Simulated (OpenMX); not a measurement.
# AlN (P6_3mc) in OpenMX: further runs

Runs on AlN. Level: LDA. Tasks: band structure, single point, equation of state.

Everything below comes from runs of OpenMX 3.8.5. Logs are shortened: lines on timing, memory, paths and dates and some standing lists are left out, and cuts for length are marked.

**The experiment to reproduce.**

“Self-assembly of well-separated AlN nanowires directly on sputtered metallic TiN films”, 2019, arxiv:1910.07391 quotes, for a bulk crystal of AlN at 10 K: band gap 6.034 eV (an exciton energy, a little under the gap).

The runs below are set against these values where they give the same quantity.

**1. The structure**

Symmetry: P6_3mc, No. 186, hexagonal system. The conventional cell has a = 3.113 Å, b = 3.113 Å, c = 4.981 Å, α = 90.00°, β = 90.00°, γ = 120.00°. Al (site symmetry 3m) has 4 N at 1.89 Å as nearest neighbours. N (site symmetry 3m) is surrounded by 4 Al at 1.89 Å.

**2. Band structure, LDA**

AlN.dat

```
System.CurrrentDirectory             ./
System.Name                          AlN
DATA.PATH                            ./DFT_DATA13
level.of.stdout                      1
level.of.fileout                     1
Species.Number                       2
<Definition.of.Atomic.Species
  Al  Al7.0-s2p2d1           Al_CA13
  N   N6.0-s2p2d1            N_CA13
Definition.of.Atomic.Species>

Atoms.Number                         4
Atoms.SpeciesAndCoordinates.Unit     FRAC
<Atoms.SpeciesAndCoordinates
    1  Al    0.6666666667    0.3333333333    0.5000000000   1.500  1.500
    2  Al    0.3333333333    0.6666666667    0.0000000000   1.500  1.500
    3  N     0.6666666667    0.3333333333    0.8800000000   2.500  2.500
    4  N     0.3333333333    0.6666666667    0.3800000000   2.500  2.500
Atoms.SpeciesAndCoordinates>

Atoms.UnitVectors.Unit               Ang
<Atoms.UnitVectors
     3.1130000000    0.0000000000    0.0000000000
    -1.5565000000    2.6959370820    0.0000000000
     0.0000000000    0.0000000000    4.9810000000
Atoms.UnitVectors>

scf.XcType                           LDA
scf.SpinPolarization                 off
scf.ElectronicTemperature            580.226
scf.energycutoff                     400.0
scf.maxIter                          100
scf.EigenvalueSolver                 band
scf.Kgrid                            11 11 7
scf.Mixing.Type                      rmm-diisk
scf.Init.Mixing.Weight               0.05
scf.Min.Mixing.Weight                0.001
scf.Max.Mixing.Weight                0.3
scf.Mixing.History                   25
scf.Mixing.StartPulay                8
scf.criterion                        1.0e-8
scf.stress.tensor                    on
MD.Type                              nomd
Band.dispersion                      on
Band.Nkpath                          9
<Band.kpath
   17   0.000000  0.000000  0.000000    0.500000  0.000000  0.000000  G M
   10   0.500000  0.000000  0.000000    0.333333  0.333333  0.000000  M K
   20   0.333333  0.333333  0.000000    0.000000  0.000000  0.000000  K G
    9   0.000000  0.000000  0.000000    0.000000  0.000000  0.500000  G A
   17   0.000000  0.000000  0.500000    0.500000  0.000000  0.500000  A L
   10   0.500000  0.000000  0.500000    0.333333  0.333333  0.500000  L H
   20   0.333333  0.333333  0.500000    0.000000  0.000000  0.500000  H A
    9   0.500000  0.000000  0.500000    0.500000  0.000000  0.000000  L M
    9   0.333333  0.333333  0.000000    0.333333  0.333333  0.500000  K H
Band.kpath>
```

Potentials or basis: OpenMX 2013 LDA set, Al7.0-s2p2d1, N6.0-s2p2d1, grid cutoff 400 Ry.

Command:

```bash
$ openmx AlN.dat -nt 1 > AlN.std
```

AlN.out:

```text
Required cutoff energy (Ryd) for 3D-grids = 400.0000
      Used cutoff energy (Ryd) for 3D-grids = 389.3880, 389.3880, 401.0250
  Num. of grids of a-, b-, and c-axes = 32, 32, 60

  Num.Grid1.    32
  Num.Grid2.    32
  Num.Grid3.    60

  Cell_Volume =    282.099243889140 (Bohr^3)
  GridVol     =      0.004591459048 (Bohr^3)
  Cell vectors (bohr) of the grid cell (gtv)
    gtv_a =  0.183834906326,  0.000000000000,  0.000000000000
    gtv_b = -0.091917453163,  0.159205698982,  0.000000000000
    gtv_c =  0.000000000000,  0.000000000000,  0.156878752485
    |gtv_a| =  0.183834906326
    |gtv_b| =  0.183834906327
    |gtv_c| =  0.156878752485

***********************************************************

***********************************************************
                  SCF history at MD= 1
***********************************************************

   SCF=   1  NormRD=  1.000000000000  Uele= -9.255999427008
   SCF=   2  NormRD=  3.116881752605  Uele= -9.079399318066
   SCF=   3  NormRD=  3.082710612365  Uele= -9.067315032934
   SCF=   4  NormRD=  1.585050324471  Uele= -8.535096316677
   SCF=   5  NormRD=  0.744717583068  Uele= -8.183092225718
   SCF=   6  NormRD=  0.502580348159  Uele= -8.058647921097
   SCF=   7  NormRD=  0.365019989903  Uele= -8.011056043819
   SCF=   8  NormRD=  0.262780031314  Uele= -7.988449316406
   SCF=   9  NormRD=  0.024123595287  Uele= -7.953131807649
   SCF=  10  NormRD=  0.004202244986  Uele= -7.946697874171
   SCF=  11  NormRD=  0.000249522790  Uele= -7.946443354722
   SCF=  12  NormRD=  0.000015130847  Uele= -7.946517943940
   SCF=  13  NormRD=  0.000006908199  Uele= -7.946519901557
   SCF=  14  NormRD=  0.000001518241  Uele= -7.946518111227
   SCF=  15  NormRD=  0.000000224185  Uele= -7.946517683798
   SCF=  16  NormRD=  0.000000031547  Uele= -7.946517619910
   SCF=  17  NormRD=  0.000000002913  Uele= -7.946517608486
   SCF=  18  NormRD=  0.000000001364  Uele= -7.946517609000

***********************************************************
        Total energy (Hartree) at MD = 1
***********************************************************

  Uele.         -7.946517609000

  Ukin.         16.948438747050
  UH0.        -480.861783512756
  UH1.           0.093270053413
  Una.         -17.492980373581
  Unl.           0.403990363611
  Uxc0.         -3.992820868044
  Uxc1.         -3.992820868044
  Ucore.       463.645038214650
  Uhub.          0.000000000000
  Ucs.           0.000000000000
  Uzs.           0.000000000000
  Uzo.           0.000000000000
  Uef.           0.000000000000
  UvdW           0.000000000000
  Utot.        -25.249668243700

  Note:
[... 19 lines left out ...]
  (see also PRB 72, 045121(2005) for the energy contributions)

  Chemical potential (Hartree)      -0.234375000000

***********************************************************
           Eigenvalues (Hartree) of SCF KS-eq.
***********************************************************

   Chemical Potential (Hatree) =  -0.23437500000000
   Number of States            =  16.00000000000000
   Eigenvalues
              Up-spin           Down-spin

   kloop=0
   k1=  -0.45454 k2=  -0.45455 k3=  -0.42857

    1   -0.77115492547967  -0.77115492547967
    2   -0.76557512309617  -0.76557512309617
    3   -0.51376342563848  -0.51376342563848
    4   -0.50446534237835  -0.50446534237835
    5   -0.38832665483298  -0.38832665483298
    6   -0.37323063243304  -0.37323063243304
    7   -0.35297555043019  -0.35297555043019
    8   -0.33870666665760  -0.33870666665760
    9   -0.10814982726979  -0.10814982726979
   10   -0.08925153440658  -0.08925153440658
   11    0.03240760771263   0.03240760771263
   12    0.05479563326046   0.05479563326046
   13    0.10755293839018   0.10755293839018
   14    0.13500230102432   0.13500230102432
   [... 38 higher levels ...]

   kloop=1
   k1=  -0.45454 k2=  -0.45455 k3=  -0.28571

    1   -0.77645714492794  -0.77645714492794
    2   -0.76096192701393  -0.76096192701393
    3   -0.51426682582344  -0.51426682582344
[... 42 lines left out ...]
   sum over m      0.052383912  0.052383912   0.104767825   0.000000000
   sum over m+mul  0.395672088  0.395672088   0.791344175   0.000000000
  d3z^2-r^2   0    0.077076412  0.077076412   0.154152823   0.000000000
  dx^2-y^2    0    0.069324142  0.069324142   0.138648285   0.000000000
  dxy         0    0.069323951  0.069323951   0.138647902   0.000000000
  dxz         0    0.059260870  0.059260870   0.118521740   0.000000000
  dyz         0    0.059260967  0.059260967   0.118521933   0.000000000
   sum over m      0.334246342  0.334246342   0.668492683   0.000000000
   sum over m+mul  0.334246342  0.334246342   0.668492683   0.000000000

    3    N          Up spin      Down spin     Sum           Diff
            multiple
  s           0    0.832641917  0.832641917   1.665283834   0.000000000
   sum over m      0.832641917  0.832641917   1.665283834   0.000000000
  s           1    0.003127315  0.003127315   0.006254630   0.000000000
   sum over m      0.003127315  0.003127315   0.006254630   0.000000000
   sum over m+mul  0.835769232  0.835769232   1.671538465   0.000000000
  px          0    0.700768302  0.700768302   1.401536605   0.000000000
  py          0    0.700767898  0.700767898   1.401535795   0.000000000
  pz          0    0.702476317  0.702476317   1.404952633   0.000000000
   sum over m      2.104012517  2.104012517   4.208025034   0.000000000
  px          1   -0.003045119 -0.003045119  -0.006090239   0.000000000
  py          1   -0.003045144 -0.003045144  -0.006090289   0.000000000
  pz          1   -0.004530694 -0.004530694  -0.009061389   0.000000000
   sum over m     -0.010620958 -0.010620958  -0.021241916   0.000000000
   sum over m+mul  2.093391559  2.093391559   4.186783117   0.000000000
  d3z^2-r^2   0    0.001350296  0.001350296   0.002700591   0.000000000
  dx^2-y^2    0    0.001150815  0.001150815   0.002301631   0.000000000
  dxy         0    0.001150812  0.001150812   0.002301623   0.000000000
  dxz         0    0.001126548  0.001126548   0.002253096   0.000000000
  dyz         0    0.001126552  0.001126552   0.002253103   0.000000000
   sum over m      0.005905022  0.005905022   0.011810045   0.000000000
   sum over m+mul  0.005905022  0.005905022   0.011810045   0.000000000

    4    N          Up spin      Down spin     Sum           Diff
            multiple
  s           0    0.832641917  0.832641917   1.665283834   0.000000000
   sum over m      0.832641917  0.832641917   1.665283834   0.000000000
  s           1    0.003127315  0.003127315   0.006254630   0.000000000
   sum over m      0.003127315  0.003127315   0.006254630   0.000000000
   sum over m+mul  0.835769232  0.835769232   1.671538465   0.000000000
  px          0    0.700768302  0.700768302   1.401536605   0.000000000
  py          0    0.700767898  0.700767898   1.401535795   0.000000000
  pz          0    0.702476317  0.702476317   1.404952633   0.000000000
   sum over m      2.104012517  2.104012517   4.208025034   0.000000000
  px          1   -0.003045119 -0.003045119  -0.006090239   0.000000000
  py          1   -0.003045144 -0.003045144  -0.006090289   0.000000000
  pz          1   -0.004530694 -0.004530694  -0.009061389   0.000000000
   sum over m     -0.010620958 -0.010620958  -0.021241916   0.000000000
   sum over m+mul  2.093391559  2.093391559   4.186783117   0.000000000
  d3z^2-r^2   0    0.001350296  0.001350296   0.002700591   0.000000000
  dx^2-y^2    0    0.001150815  0.001150815   0.002301631   0.000000000
  dxy         0    0.001150812  0.001150812   0.002301623   0.000000000
  dxz         0    0.001126548  0.001126548   0.002253096   0.000000000
  dyz         0    0.001126552  0.001126552   0.002253103   0.000000000
   sum over m      0.005905022  0.005905022   0.011810045   0.000000000
   sum over m+mul  0.005905022  0.005905022   0.011810045   0.000000000

***********************************************************
       xyz-coordinates (Ang) and forces (Hartree/Bohr)
***********************************************************

<coordinates.forces
  4
    1    Al     1.55650   0.89865   2.49050   0.000000016266  0.000274627871 -0.001178168203
    2    Al    -0.00000   1.79729   0.00000  -0.000000015798 -0.000274627906 -0.001178168204
    3     N     1.55650   0.89865   4.38328   0.000000000662  0.000220090453  0.001200742626
    4     N    -0.00000   1.79729   1.89278  -0.000000001131 -0.000220090418  0.001200742627
coordinates.forces>

***********************************************************
       Fractional coordinates of the final structure
***********************************************************

     1     Al     0.66666666670000   0.33333333330000   0.50000000000000
     2     Al     0.33333333330000   0.66666666670000   0.00000000000000
     3      N     0.66666666670000   0.33333333330000   0.88000000000000
     4      N     0.33333333330000   0.66666666670000   0.38000000000000
```

It took 2.8 min on 1 thread of Arm Neoverse V1, shared host; peak memory 0.81 GiB.

What came out:

- Free energy: -687.0785 eV
- Pressure: -5.1 GPa
- Largest force: 0.063 eV/Å
- Band gap on the k mesh: 4.93 eV, direct
- Band gap along the path: 4.89 eV, indirect (least direct gap 4.93 eV)
- Mulliken charges: Al +0.87; N -0.87 e

Forces on the atoms (eV/Å):
```
Al   0.000  0.014 -0.061
Al   0.000 -0.014 -0.061
N    0.000  0.011  0.062
N    0.000 -0.011  0.062
```

Levels at the corners of the path, in eV from the valence-band top:
| point | band 4 | band 5 | band 6 | band 7 | band 8 | band 9 | band 10 | band 11 | band 12 | band 13 |
| --- | --- | --- | --- | --- | --- | --- | --- | --- | --- | --- |
| Γ | -0.90 | -0.90 | -0.23 | -0.23 | 0.00 | 4.93 | 6.91 | 10.98 | 10.98 | 11.15 |
| M | -4.27 | -3.46 | -2.17 | -1.88 | -0.71 | 5.64 | 5.65 | 9.06 | 10.20 | 10.81 |
| K | -3.89 | -3.89 | -2.52 | -2.49 | -2.49 | 4.95 | 8.20 | 9.70 | 9.70 | 11.77 |
| Γ | -0.90 | -0.90 | -0.23 | -0.23 | 0.00 | 4.93 | 6.91 | 10.98 | 10.98 | 11.15 |
| A | -3.39 | -0.56 | -0.56 | -0.56 | -0.56 | 7.01 | 7.01 | 10.61 | 10.61 | 11.43 |
| L | -5.74 | -1.53 | -1.53 | -1.43 | -1.43 | 5.23 | 5.23 | 9.29 | 9.29 | 12.10 |
| H | -4.96 | -3.99 | -3.99 | -0.86 | -0.86 | 7.31 | 7.31 | 7.86 | 7.86 | 12.05 |
| A|L | -3.39 | -0.56 | -0.56 | -0.56 | -0.56 | 7.01 | 7.01 | 10.61 | 10.61 | 11.43 |
| M|K | -4.27 | -3.46 | -2.17 | -1.88 | -0.71 | 5.64 | 5.65 | 9.06 | 10.20 | 10.81 |
| H | -4.96 | -3.99 | -3.99 | -0.86 | -0.86 | 7.31 | 7.31 | 7.86 | 7.86 | 12.05 |

Caveat: Mulliken charges move with the basis; the basis of atomic orbitals isn't converged, which shifts pressures, moduli and gaps.

[end of part 1 of 2]
